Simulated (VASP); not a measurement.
**Cu3Ge: single point with PBEsol**

Cu3Ge:

```
Cu Ge
1.0
     4.16451    0.00000    0.00000
     0.00000    5.21761    0.00000
     0.00000    0.00000    4.51698
Cu Ge
6 2
Direct
  0.00000 0.50000 0.16626
  0.50000 0.00000 0.83374
  0.50000 0.24862 0.33668
  0.50000 0.75138 0.33668
  0.00000 0.25138 0.66332
  0.00000 0.74862 0.66332
  0.50000 0.50000 0.82725
  0.00000 0.00000 0.17275
```

The cell comes from a database or a generator and needn't be the stable form of this composition.

```
Program                : VASP 6.6.1
Task                   : single point
Functional             : PBEsol
Potentials or basis    : VASP PAW PBE potentials, release 64 (Cu, Ge_d)
Cutoff                 : 520 eV
k mesh                 : 8 × 8 × 8
Occupations            : gaussian, width 0.5 eV
Spin                   : no spin polarisation
Further INCAR settings : ALGO = Fast; EDIFF = 1e-06; NBANDS = 57
```

The pressure is 0.1 GPa and the band gap on the k mesh is none (metal or under the smearing width).

Forces in eV/Å, atoms in the order of the input:
```
Cu   0.000  0.000 -0.003
Cu   0.000  0.000  0.003
Cu   0.000  0.000 -0.003
Cu   0.000  0.000 -0.003
Cu   0.000  0.000  0.003
Cu   0.000  0.000  0.003
Ge   0.000  0.000  0.003
Ge   0.000  0.000 -0.003
```

Stress tensor (GPa, compression positive):
```
0.08 0.00 0.00
0.00 0.02 0.00
0.00 0.00 0.14
```

Levels at points of the mesh, in eV from the Fermi level:
```
           k point  band 44  band 45  band 46  band 47  band 48  band 49  band 50  band 51
(0.00, 0.00, 0.00)    -1.99    -1.62    -0.88     0.64     1.26     1.62     2.39     2.52
(0.50, 0.00, 0.00)    -1.96    -1.57    -1.57    -1.16    -1.16     1.56     1.56     4.57
(0.00, 0.50, 0.00)    -1.17    -0.37    -0.37    -0.32    -0.32     1.30     1.30     2.94
(0.50, 0.50, 0.00)    -2.37     0.01     0.01     0.35     0.35     1.34     1.34     2.62
(0.00, 0.00, 0.50)    -1.68    -1.59    -0.64     0.17     0.20     0.93     2.06     3.82
(0.50, 0.00, 0.50)    -2.34    -1.94    -1.94    -1.80    -1.80     0.87     0.87     2.54
(0.00, 0.50, 0.50)    -2.36     0.80     0.80     1.16     1.16     2.35     2.35     2.44
(0.50, 0.50, 0.50)    -2.32    -2.17    -2.17    -2.13    -2.13     5.21     5.21     5.37
```

It took 10 min on 1 thread of AMD EPYC 9R45 96-Core Processor (Zen 5), with other jobs on the host, peak memory 0.56 GiB.

Caveat: the PAW data sets were made with another functional, which shifts forces and pressure a little.
